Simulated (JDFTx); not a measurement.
The system is ZnS (Wurtzite-2H).

```
Zn S
1.0
     3.81100    0.00000    0.00000
    -1.90550    3.30042    0.00000
     0.00000    0.00000    6.23400
Zn S
2 2
Direct
  0.66667 0.33333 0.50000
  0.33333 0.66667 0.00000
  0.66667 0.33333 0.88500
  0.33333 0.66667 0.38500
```

Program: JDFTx 1.7.0 (patched build). Alike in all runs: task single point; no spin polarisation; cell as given.

Task: Order these runs on this cell by their band gap on the k mesh, lowest first.
A. level LDA; potentials or basis PseudoDojo-SR-LDA-0.4.1-standard; k mesh 6 × 6 × 4; cutoff (eV) 980; smearing fermi-dirac 0.05 eV
B. level GLLB-SC; potentials or basis PseudoDojo-SR-PBE-0.5-standard; k mesh 6 × 6 × 4; cutoff (eV) 1143; smearing fixed; SCF threshold on the residual 1e-05
C. level PBE; potentials or basis PseudoDojo-SR-PBE-0.5-standard; k mesh 5 × 5 × 3; cutoff (eV) 1143; smearing fermi-dirac 0.05 eV

Result: A (1.99 eV), C (2.25 eV), B (2.94 eV).

Caveats: the gap lacks the derivative discontinuity (some runs); a model potential gives levels but no total energy (some runs).

Wall-clock times with 4 atoms in the input: PBE single point, 2.5 min on one thread of Arm Neoverse V1; LDA single point, 3 min on one thread of Arm Neoverse V2; GLLB-SC single point, 4.6 min on one thread of Arm Neoverse V2. This isn't a like-for-like benchmark. The hosts were shared with other jobs, which can slow a run.
